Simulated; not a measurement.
Crystal: NbRu.

```
Ru Nb
1.0
     3.00000    0.00000    0.00000
     0.00000    3.00000    0.00000
     0.00000    0.00000    3.38000
Ru Nb
1 1
Direct
  0.50000 0.50000 0.50000
  0.00000 0.00000 0.00000
```

```yaml
Program: an electronic-structure code
Task: relaxation of cell and atoms
Functional: HSE06
Potentials_or_basis: built-in PAW
Cutoff: "420 eV (not typed: the program's choice for these potentials)"
k_mesh: 5 × 5 × 4
Occupations: fermi-dirac, width 0.05 eV
Spin: no spin polarisation
```

At the start: volume 15.21 Å³/atom.

Question: How do energy, volume and symmetry change on relaxing?

Answer: It ends after 4 steps and the volume is 15.50 Å³/atom (+1.9 %); space group P4/mmm (No. 123, to 0.05 Å).

Step by step:
```tsv
step	energy change (eV)	largest force (eV/Å)	volume (Å³)
1	0.0000	0.0000	30.42
2	-0.0173	0.0000	31.04
3	-0.0174	0.0000	31.00
4	-0.0176	0.0000	31.00
```

Final structure:
```cif
data_structure
_symmetry_space_group_name_H-M 'P 1'
_symmetry_Int_Tables_number 1
_cell_length_a 2.9987
_cell_length_b 2.9987
_cell_length_c 3.4471
_cell_angle_alpha 90.000
_cell_angle_beta 90.000
_cell_angle_gamma 90.000
_cell_volume 31.00
loop_
_atom_site_label
_atom_site_type_symbol
_atom_site_fract_x
_atom_site_fract_y
_atom_site_fract_z
_atom_site_occupancy
Ru1 Ru 0.50000 0.50000 0.50000 1
Nb1 Nb 0.00000 0.00000 0.00000 1
```

Caveat: the k mesh is coarse (spacing up to 0.46 Å⁻¹), so the values aren't converged, least of all with exact exchange; the plane-wave basis is chosen anew once the cell has moved, so the energies of steps on either side of that aren't comparable; the PAW data sets come from PBE, with cores solved anew for the run's functional, which leaves a small shift of forces and pressure.

Time and hardware: the HSE06 cell relaxation behind this (2 atoms in its input) took 37 s on one NVIDIA H100 GPU, with 2 threads of AMD EPYC 7R13 (Zen 3). The host was shared, and the program was a development build.
